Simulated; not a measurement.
Li2Se:

```
Se Li
1.0
     0.00000    3.00250    3.00250
     3.00250    0.00000    3.00250
     3.00250    3.00250    0.00000
Se Li
1 2
Direct
  0.00000 0.00000 0.00000
  0.75000 0.75000 0.75000
  0.25000 0.25000 0.25000
```

Base run:

| Quantity | Value |
| --- | --- |
| Program | unnamed code |
| Functional | PBEsol |
| Potentials or basis | all-electron LAPW, scalar-relativistic |
| Cutoff | 151 eV |
| Density cutoff | 602 eV |
| Basis error allowed | 0.002 eV/atom |
| k mesh | 8 × 8 × 8 |
| Occupations | fermi-dirac, width 0.05 eV |
| Spin | no spin polarisation |

Its results: band gap on the k mesh 2.84 eV, indirect (least direct gap 3.23 eV); pressure -1.0 GPa.

The run is repeated on the same cell with these changes: functional from PBEsol to LDA. What comes out?

Band gap on the k mesh 2.81 eV, indirect (least direct gap 3.19 eV); pressure -2.6 GPa.

LDA binds more tightly than PBEsol, so the same cell stands under less pressure.

Not every run made on this cell is shown here.

Wall times with 3 atoms in the input: PBEsol band structure, 3.5 s on 2 threads of Intel Xeon 6975P-C (Granite Rapids); LDA band structure, 3.8 s on 2 threads of Intel Xeon Platinum 8375C (Ice Lake). This isn't a like-for-like benchmark. The hosts were shared, and the program was a development build.
